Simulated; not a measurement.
Crystal: Re2C.

```
Re C
1.0
     2.85577    0.00000    0.00000
    -1.42789    2.47317    0.00000
     0.00000    0.00000    9.86286
Re C
4 2
Direct
  0.33333 0.66667 0.89165
  0.66667 0.33333 0.39165
  0.66667 0.33333 0.10835
  0.33333 0.66667 0.60835
  0.66667 0.33333 0.75000
  0.33333 0.66667 0.25000
```

The cell is a database's computed one.

| Quantity | Value |
| --- | --- |
| Program | unnamed code |
| Task | single point |
| Functional | PBEsol |
| Potentials or basis | built-in PAW |
| Cutoff | 420 eV (not typed: the program's choice for these potentials) |
| k mesh | 11 × 11 × 3 |
| Occupations | fermi-dirac, width 0.05 eV |
| Spin | no spin polarisation |

On this cell: pressure -7.7 GPa; largest force 0.058 eV/Å; band gap on the k mesh none (metal or under the smearing width).

The same run follows on a disturbed copy (atoms moved at random, drawn with an rms of 0.05 Å):

```
CELL_PARAMETERS angstrom
2.85577 0.00000 0.00000
-1.42789 2.47317 0.00000
0.00000 0.00000 9.86286
ATOMIC_POSITIONS crystal
Re 0.33465 0.68127 0.89392
Re 0.65119 0.31074 0.38831
Re 0.66456 0.32123 0.11125
Re 0.33004 0.66849 0.60803
C 0.65738 0.32748 0.75278
C 0.33200 0.64426 0.25346
```

Q: What does the disturbed cell give?

A: The energy (extrapolated to zero smearing) moves by +16.2 meV/atom; pressure -6.8 GPa; largest force 1.597 eV/Å; band gap on the k mesh none (metal or under the smearing width).

Forces in eV/Å, atoms in the order of the input:
```
Re   0.144 -0.798 -0.140
Re   0.380  0.388  1.501
Re  -0.055  0.222 -0.695
Re  -0.060 -0.447  0.317
C    0.039  0.521 -0.376
C   -0.448  0.115 -0.606
```

Stress tensor (GPa, compression positive):
```
-8.20 -0.37  0.24
-0.37 -6.71 -0.11
 0.24 -0.11 -5.54
```

Caveats: the PAW data sets come from PBE, with cores solved anew for the run's functional, which leaves a small shift of forces and pressure.

Of two timed runs behind this (PBEsol single point; inputs of 6 atoms), the shorter took 3.6 s of wall time and the longer 22 s, on one thread of Intel Xeon at 2.3 GHz. Launch command: `dft run input.yaml --threads 1 --pin off --max-ram 3584MiB --backend cpu --events-out ev --progress --plain --runs-dir out`. The hosts were shared, and the program was a development build.
